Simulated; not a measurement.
The system is AlN.

```
CELL_PARAMETERS angstrom
3.11300 0.00000 0.00000
-1.55650 2.69594 0.00000
0.00000 0.00000 4.98100
ATOMIC_POSITIONS crystal
Al 0.66667 0.33333 0.50000
Al 0.33333 0.66667 0.00000
N 0.66667 0.33333 0.88000
N 0.33333 0.66667 0.38000
```

Base run:

```yaml
Program: an electronic-structure code
Functional: LDA
Potentials_or_basis: all-electron LAPW, scalar-relativistic
Cutoff: 346 eV (chosen from the basis error)
Basis_error_allowed: 0.002 eV/atom
k_mesh: 10 × 10 × 6
Occupations: fermi-dirac, width 0.05 eV
Spin: no spin polarisation
```

Its results: band gap on the k mesh 4.24 eV, direct; pressure -4.6 GPa; largest force 0.117 eV/Å.

Question: The run is repeated on the same cell with these changes: functional from LDA to r2SCAN. What comes out?

Answer: Band gap on the k mesh 4.89 eV, direct; pressure -0.9 GPa; largest force 0.123 eV/Å.

r2SCAN gives the wider gap, since meta-GGAs in the generalised Kohn-Sham scheme recover part of the derivative discontinuity.

Wall-clock times with 4 atoms in the input: LDA band structure, 20 s; r2SCAN band structure, 22 s. They ran on 2 threads of Arm Neoverse V2. Each time covers all that its run computed. The hosts were shared, so the times are rough. The program was a development build.
